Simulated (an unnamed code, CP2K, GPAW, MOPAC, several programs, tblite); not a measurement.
GeSe2 (I-42d) from semi-empirical methods to plane-wave DFT

A 6-atom cell of GeSe2 (I-42d) from a materials database, relaxed with r2SCAN in the unnamed code, was computed with several methods. The symmetry is I-42d (No. 122, tetragonal); a = 5.958 Å, c = 9.540 Å in the conventional setting, 28.22 Å³ an atom. Ge is surrounded by 4 Se at 2.37 Å; Se is surrounded by 2 Ge at 2.37 Å. No spin polarisation and no zero-point or thermal motion.

```
CELL_PARAMETERS angstrom
-2.97905 2.97905 4.77012
2.97905 -2.97905 4.77012
2.97905 2.97905 -4.77012
ATOMIC_POSITIONS crystal
Ge 0.75000 0.25000 0.50000
Ge 0.00000 0.00000 0.00000
Se 0.63864 0.62500 0.51364
Se 0.37500 0.88864 0.01364
Se 0.87500 0.36136 0.98636
Se 0.11136 0.12500 0.48636
```

Gaps and times are for a single point on this cell; volume and bulk modulus come from each method's own relaxation or energy curve at fixed shape, which is too stiff where a cell has free coordinates or axes. Times are rough, from shared hosts (Arm Neoverse V1), and each method has its own mesh and cell size. A double dagger marks a value from a curve with shape and coordinates held. PM6 (MOPAC), PM7 (MOPAC), GFN1-xTB (tblite), GFN2-xTB (tblite) treat a cluster of cells at its zone centre, which samples few k points: where these miss a band edge, the gap comes out too large for that reason alone. Gaps from k meshes are read at a limited set of points (mesh, symmetry points, PBE's band edges), so each method's own least gap may be somewhat smaller. xTB and the PM methods were fitted mostly to molecules, and can miss a solid's gap by electronvolts. Minimal bases can be far off for gaps. GLLB-SC's gap includes the derivative discontinuity. d marks a direct gap, i an indirect one (no mark: not told apart), a dash a value that wasn't computed or didn't pass its checks.

```json
{"method": "PM6 (MOPAC)", "kind": "semi-empirical", "gap (eV)": "5.48", "own volume (Å³/atom)": "–", "bulk modulus (GPa)": "–", "atoms computed": "48"}
{"method": "PM7 (MOPAC)", "kind": "semi-empirical", "gap (eV)": "4.20", "own volume (Å³/atom)": "–", "bulk modulus (GPa)": "–", "atoms computed": "48"}
{"method": "GFN1-xTB (tblite)", "kind": "tight binding", "gap (eV)": "3.24", "own volume (Å³/atom)": "26.29‡", "bulk modulus (GPa)": "75‡", "atoms computed": "48"}
{"method": "GFN2-xTB (tblite)", "kind": "tight binding", "gap (eV)": "2.12", "own volume (Å³/atom)": "30.62‡", "bulk modulus (GPa)": "35‡", "atoms computed": "48"}
{"method": "light PBE (260 eV, its own mesh)", "kind": "light plane-wave", "gap (eV)": "1.66 i", "own volume (Å³/atom)": "–", "bulk modulus (GPa)": "–", "atoms computed": "6", "processor time": "4.3 s"}
{"method": "PBE/SZV (CP2K)", "kind": "small basis", "gap (eV)": "2.23 d", "own volume (Å³/atom)": "–", "bulk modulus (GPa)": "–", "atoms computed": "6"}
{"method": "PBE/DZVP (CP2K)", "kind": "small basis", "gap (eV)": "1.71 i", "own volume (Å³/atom)": "29.60‡", "bulk modulus (GPa)": "48‡", "atoms computed": "6"}
{"method": "PBE", "kind": "semilocal", "gap (eV)": "1.67 i", "own volume (Å³/atom)": "29.52", "bulk modulus (GPa)": "48‡", "atoms computed": "6", "processor time": "32 s"}
{"method": "GLLB-SC (GPAW)", "kind": "model potential", "gap (eV)": "2.83", "own volume (Å³/atom)": "–", "bulk modulus (GPa)": "–", "atoms computed": "6"}
{"method": "r2SCAN", "kind": "semilocal", "gap (eV)": "1.99 i", "own volume (Å³/atom)": "28.22", "bulk modulus (GPa)": "56‡", "atoms computed": "6", "processor time": "65 s"}
```

Against r2SCAN (1.99 eV) the nearest gap at the points sampled is that of GFN2-xTB (tblite) (+0.13 eV) and the farthest that of PM6 (MOPAC) (+3.49 eV). r2SCAN is only a yardstick of convenience: semilocal gaps usually lie below measured ones, which GLLB-SC and hybrids aim to mend.

Volumes against r2SCAN's: PBE +4.6 %.

Spin-orbit coupling is left out.
